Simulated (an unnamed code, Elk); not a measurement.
# Deep levels in CdAu

```xyz
2
Lattice="3.3400 0.0000 0.0000 0.0000 3.3400 0.0000 0.0000 0.0000 3.3400" Properties=species:S:1:pos:R:3 pbc="T T T"
Cd    1.6700    1.6700    1.6700
Au    0.0000    0.0000    0.0000
```

Atoms are numbered in the order listed.

The conventional cell has a = 3.340 Å, b = 3.340 Å, c = 3.340 Å, α = 90.00°, β = 90.00°, γ = 90.00°. Cd (atom 1) has 8 Au at 2.89 Å as nearest neighbours. Around Au (atom 2) lie 8 Cd at 2.89 Å.

Structure: COD 9008803, as refined from experiment and not relaxed. It was measured hot, at 673 K.

The calculation used DFT, PBE, all-electron APW+lo, Dirac cores, scalar-relativistic bands in Elk 11.2.3 with local patches.

Settings: a Γ-centred 9×9×9 k mesh, Fermi–Dirac smearing of 0.0272 eV, R·Kmax = 8 on the mean sphere radius, lmax = 10, no spin polarisation; the unnamed code's LAPW agrees with Elk's plain run of this crystal in finding no gap (where the two part, Elk's levels and gaps are left out).

Levels are Kohn–Sham eigenvalues in eV below the Fermi level. Cores are solved by the Dirac equation on point nuclei, without Breit or QED terms; the bands are scalar-relativistic. These are initial-state values: measured binding energies are usually larger (except deep s levels of the heaviest atoms), while splittings and shifts carry over better.

Cd1 (sphere radius 2.43 bohr, 46.30 e inside): 1s 26507.1, 2s 3931.8, 2p1/2 3660.1, 2p3/2 3467.6, 3s 730.50, 3p1/2 621.60, 3p3/2 587.22, 3d3/2 394.57, 3d5/2 387.59, 4s 102.92
Au2 (sphere radius 2.61 bohr, 77.75 e inside): 1s 80656.0, 2s 14218.1, 2p1/2 13632.1, 2p3/2 11796.1, 3s 3354.2, 3p1/2 3091.3, 3p3/2 2686.1, 3d3/2 2250.5, 3d5/2 2163.4, 4s 726.54, 4p1/2 614.43, 4p3/2 517.26, 4d3/2 334.11, 4d5/2 316.01, 5s 105.95

What are the spin–orbit splittings of the core shells of Cd1?

2p 192.5 eV, 3p 34.4 eV, 3d 7.0 eV.

Shifts from these values (positive: deeper below the Fermi level) under changes of the run:

```tsv
change	Cd1 1s (eV)	Cd1 4s (eV)	Au2 1s (eV)	Au2 5s (eV)
volume scaled by 1.02	-0.05	-0.06	-0.08	-0.08
functional revPBE	+1.11	+0.04	+1.92	-0.01
volume scaled by 0.98	+0.05	+0.06	+0.08	+0.09
volume scaled by 1.04	-0.09	-0.11	-0.15	-0.16
functional LDA	?	?	-64.96	+0.08
volume scaled by 0.96	+0.10	+0.13	+0.15	+0.17
```

What belongs in the row "functional LDA", column "Cd1 4s (eV)"?

-0.34.

What belongs in the row "functional LDA", column "Cd1 1s (eV)"?

-32.54.

Wall time with 2 atoms in the input: unnamed code, 8.8 s, on one thread of Arm Neoverse V1 or Intel Xeon Platinum 8259CL (Skylake/Cascade Lake), where recorded. Time covers all that its run computed. Some hosts were shared, and the unnamed code was a development build.
